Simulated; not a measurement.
VS2:

```xyz
3
Lattice="3.2697 0.0000 0.0000 -1.6348 2.8316 0.0000 0.0000 0.0000 5.9331" Properties=species:S:1:pos:R:3 pbc="T T T"
V     0.0000    0.0000    0.0000
S     0.0000    1.8877    1.4202
S     1.6348    0.9439    4.5128
```

The cell is a database's computed one.

* Program: an electronic-structure code
* Task: relaxation of cell and atoms
* Functional: PBE
* Dispersion: D3(BJ)
* Potentials or basis: built-in PAW
* Cutoff: 420 eV (not typed: the program's choice for these potentials)
* k mesh: 9 × 9 × 5
* Occupations: fermi-dirac, width 0.05 eV
* Spin: collinear spin, ferromagnetic start
* Starting moments: [2.0, 0.0, 0.0] μB

At the start: volume 18.31 Å³/atom.

**Question.** How do energy, volume and symmetry change on relaxing?

**Answer.** It ends after 6 steps and the volume is 15.97 Å³/atom (-12.8 %); space group P-3m1 (No. 164, to 0.05 Å); moment 0.00 μB per cell.

Step by step:
| step | energy change (eV) | largest force (eV/Å) | volume (Å³) |
| --- | --- | --- | --- |
| 1 | 0.0000 | 0.1683 | 54.93 |
| 2 | -0.0962 | 0.6120 | 47.84 |
| 3 | -0.1212 | 0.1834 | 48.28 |
| 4 | -0.1244 | 0.0075 | 48.01 |
| 5 | -0.1244 | 0.0010 | 47.90 |
| 6 | -0.1233 | 0.0004 | 47.90 |

Final structure:
```
V S
1.0
     3.13876    0.00000    0.00000
    -1.56938    2.71824    0.00000
     0.00000    0.00000    5.61475
V S
1 2
Direct
  0.00000 0.00000 0.00000
  0.33333 0.66667 0.26132
  0.66667 0.33333 0.73868
```

Caveat: the plane-wave basis is chosen anew once the cell has moved, so the energies of steps on either side of that aren't comparable; the starting moments weren't kept.

Cost: the PBE+D3(BJ) cell relaxation behind this (3 atoms in its input) took 8.5 s on 2 threads of AMD EPYC 9R45 (Zen 5), with a peak memory of 0.47 GiB. The command was `dft run input.yaml --threads 2 --pin off --max-ram 5632MiB --backend cpu --events-out ev --progress --plain --runs-dir out`. The host was shared with other jobs. The program was a development build.
